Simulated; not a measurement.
A plane-wave DFT run (scalar-relativistic PAW potentials unless the input names others): input and command.

```yaml
crystal:
  lattice:
    - [2.2881200888, -6.4512708423, 0.0]
    - [2.2881200888, 6.4512708423, 0.0]
    - [0.0, 0.0, 5.2394626348]
  atoms:
    - { symbol: Tl, position: [0.6078532921, 0.3921467079, 0.25] }
    - { symbol: Tl, position: [0.3921467079, 0.6078532921, 0.75] }
    - { symbol: I, position: [0.8655257575, 0.1344742425, 0.25] }
    - { symbol: I, position: [0.1344742425, 0.8655257575, 0.75] }
basis:
  ecutwfc: 420
  ecutrho_ratio: 2
kpoints:
  mp_grid: { grid: [6, 6, 6] }
hamiltonian:
  xc: pbesol
scf:
  occupations: { method: gaussian, width: 0.02 }
  max_iter: 100
output:
  forces: true
  eigenvalues: true
  stress: true
```

```bash
dft run input.yaml --threads 1 --pin off --max-ram 2560MiB --backend cpu --events-out ev --progress --plain --runs-dir out
```

Abridged log:
```
Basis set: ecut = 420 eV, 3043 PW (Γ), exchange–correlation on 80×80×60 points (8 copies of the dense FFT grid, shifted against one another)
Bands: 36, of which v1, the nominal top of the filled ones, is band 30 counted from 1 (29 counted from 0)
Symmetry: 8 space group operations
k-points: 52 of 216
SCF iter   1: F=—  HF=-37458.270005 eV  |F-HF|=—  |Δ(HF+E_count)|=         —  Δρ=2.23e-3  dr2=1.38e-2  ethr=1.77e-3  ⟨swp⟩=9.1  Hψ=8355  notcnv=0
SCF iter   2: F=—  HF=-37458.263489 eV  |F-HF|=—  |Δ(HF+E_count)|=   6.52e-3  Δρ=1.19e-3  dr2=3.43e-3  ethr=2.30e-5  ⟨swp⟩=2.3  Hψ=3495  notcnv=0  defer=93
SCF iter   3: F=—  HF=-37458.263054 eV  |F-HF|=—  |Δ(HF+E_count)|=   4.35e-4  Δρ=3.10e-4  dr2=1.75e-4  ethr=5.71e-6  ⟨swp⟩=3.0  Hψ=3496  notcnv=0  defer=41
automatic band count: iteration 3 solves 35 bands in place of 36: the levels show a gap, and the empty bands left out lie too high to hold charge; the band table lists the bands solved (type scf.n_extra_bands for more)
SCF iter   4: F=—  HF=-37458.262996 eV  |F-HF|=—  |Δ(HF+E_count)|=   5.82e-5  Δρ=1.26e-4  dr2=2.99e-5  ethr=2.91e-7  ⟨swp⟩=2.0  Hψ=3339  notcnv=0  defer=41
SCF iter   5: F=—  HF=-37458.263020 eV  |F-HF|=—  |Δ(HF+E_count)|=   2.39e-5  Δρ=2.47e-5  dr2=1.29e-6  ethr=4.98e-8  ⟨swp⟩=3.0  Hψ=3206  notcnv=0  defer=41
SCF iter   6: F=-37458.263021 eV  HF=-37458.263021 eV  |F-HF|=6.80e-8  |Δ(HF+E_count)|=   1.01e-6  Δρ=6.07e-6  dr2=7.27e-8  ethr=1.67e-10  ⟨swp⟩=7.4  Hψ=9148  notcnv=0
SCF 1 converged in 6 iterations: F = -37458.263021 eV  dr2 = 7.27e-8
SCF converged after 6 iterations
Free energy (F): -37458.263021 eV
Harris-Foulkes:  -37458.263021 eV  (|F-HF|=6.80e-8)
Internal energy: -37458.263021 eV  (E = F + TS)
E sigma→0 (E₀):  -37458.263021 eV
Fermi energy:    6.565213 eV
--- Forces (eV/Å), atoms counted from 1 ---
  atom   1  Tl     0.00000000    -0.01419179     0.00000000
  atom   2  Tl     0.00000000     0.01419179     0.00000000
  atom   3  I      0.00000000    -0.00490537     0.00000000
  atom   4  I      0.00000000     0.00490537     0.00000000
--- Stress (GPa, compression-positive) ---
       -0.599881       0.000000       0.000000
        0.000000      -0.710235       0.000000
        0.000000       0.000000      -0.804815
  P = ⅓ Tr σ = -0.7050 GPa (-7.050 kbar)
```

**Question.** What is wrong with this input?

**Answer.** The fault is a density cutoff too low for products of the waves, which reach up to 4 times the waves' cutoff (basis.ecutrho_ratio: not typed → 2, the first being the value of the sound run). Setting it back cures it. The log, from which this was withheld above, says: «Warning: basis.ecutrho_ratio = 2 (ecutrho = 840 eV) is below the records' recommended 1680 eV» «settings of this run that can trade accuracy for cost: basis.ecutrho_ratio < 4. Do not mix this run's numbers with those of runs without the same settings; the input reference describes each key» The run converged all the same, with an energy at zero smearing 1.19 meV/atom below the reference's, pressure -0.70 GPa, largest force 0.014 eV/Å, gap on the mesh 2.11 eV, so convergence alone doesn't show that an input is right. A reference run from the same start on usual settings converged with pressure -0.73 GPa, largest force 0.015 eV/Å, gap on the mesh 2.11 eV.

The run took 17 s on 1 thread of Intel(R) Xeon(R) Platinum 8488C (Sapphire Rapids), with other jobs on the host, peak memory 0.57 GiB.